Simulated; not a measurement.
Geometry optimisation: input, command and trajectory.

```yaml
crystal:
  lattice:
    - [3.7361932517, 0.0, 0.0]
    - [-1.8680966259, 3.1178359053, 0.0]
    - [0.0, 0.0, 5.8426102031]
  atoms:
    - { symbol: Zr, position: [0.0, 0.0, 0.0] }
    - { symbol: S, position: [0.6648724473, 0.3295910231, 0.7549690358] }
    - { symbol: S, position: [0.3351275527, 0.6704089769, 0.2450309642] }
basis:
  ecutwfc: 420
kpoints:
  mp_grid: { grid: [12, 12, 6] }
hamiltonian:
  xc: pbesol
scf:
  occupations: { method: gaussian, width: 0.02 }
output:
  forces: true
  stress: true
  eigenvalues: true
relax:
  adjacent_minimum: "off"
  f_tol: 0.008
  max_steps: 40
  cell: { stress_tol: 0.015, fix: [a, angles] }
```

```bash
dft run input.yaml --threads 1 --pin off --max-ram 2560MiB --backend cpu --events-out ev --progress --plain --runs-dir out
```

These are results of an electronic-structure code, DFT PBEsol, scalar-relativistic, plane waves, PAW, not measurements.

Of 6 frames 5 are shown, positions in Å and forces in eV/Å; the SCF threshold varies from step to step. Steps run on the plane waves of an earlier cell, with a Pulay correction in the pressure. The basis is chosen afresh for the last frame, the zero of the energies, and at times for earlier ones too; energy and pressure step there, also at an unchanged geometry.

```xyz
3
Lattice="3.7362 0.0000 0.0000 -1.8681 3.1178 0.0000 0.0000 0.0000 5.8426" Properties=species:S:1:pos:R:3:forces:R:3 pbc="T T T" step=1 free_energy_over_end_meV_per_atom=0.18 pressure_GPa=-0.95
Zr    0.0000    0.0000    0.0000    0.0000    0.0000    0.0000
S     1.8684    1.0276    4.4110   -0.0020   -0.0517   -0.0195
S    -0.0003    2.0902    1.4316    0.0020    0.0517    0.0195
3
Lattice="3.7362 -0.0018 0.0000 -1.8696 3.1237 0.0000 0.0000 0.0000 5.8554" Properties=species:S:1:pos:R:3:forces:R:3 pbc="T T T" step=2 free_energy_over_end_meV_per_atom=0.03 pressure_GPa=-1.21
Zr    0.0000    0.0000    0.0000    0.0000    0.0000    0.0000
S     1.8682    1.0209    4.4225   -0.0015    0.0120    0.0121
S    -0.0016    2.1010    1.4329    0.0015   -0.0120   -0.0121
3
Lattice="3.7362 -0.0020 0.0000 -1.8698 3.1245 0.0000 0.0000 0.0000 5.8617" Properties=species:S:1:pos:R:3:forces:R:3 pbc="T T T" step=3 free_energy_over_end_meV_per_atom=0.02 pressure_GPa=-1.14
Zr    0.0000    0.0000    0.0000    0.0000    0.0000    0.0000
S     1.8681    1.0225    4.4304   -0.0006    0.0012   -0.0056
S    -0.0017    2.1000    1.4312    0.0006   -0.0012    0.0056
3
Lattice="3.7362 -0.0017 0.0000 -1.8695 3.1233 0.0000 0.0000 0.0000 5.8652" Properties=species:S:1:pos:R:3:forces:R:3 pbc="T T T" step=4 free_energy_over_end_meV_per_atom=0.01 pressure_GPa=-1.15
Zr    0.0000    0.0000    0.0000    0.0000    0.0000    0.0000
S     1.8680    1.0225    4.4332    0.0002   -0.0008   -0.0010
S    -0.0013    2.0991    1.4320   -0.0002    0.0008    0.0010
3
Lattice="3.7362 -0.0017 0.0000 -1.8695 3.1233 0.0000 0.0000 0.0000 5.8684" Properties=species:S:1:pos:R:3:forces:R:3 pbc="T T T" step=6 free_energy_over_end_meV_per_atom=0.00 pressure_GPa=-1.16
Zr    0.0000    0.0000    0.0000    0.0000    0.0000    0.0000
S     1.8680    1.0224    4.4363    0.0000    0.0000    0.0001
S    -0.0013    2.0992    1.4321    0.0000    0.0000   -0.0001
```

The run took 2.8 min on 1 thread of Intel(R) Xeon(R) Platinum 8259CL CPU @ 2.50GHz (Skylake/Cascade Lake), on a shared host, peak memory 0.76 GiB.

The cell holds layers, and where no dispersion correction was added their binding is poorly described.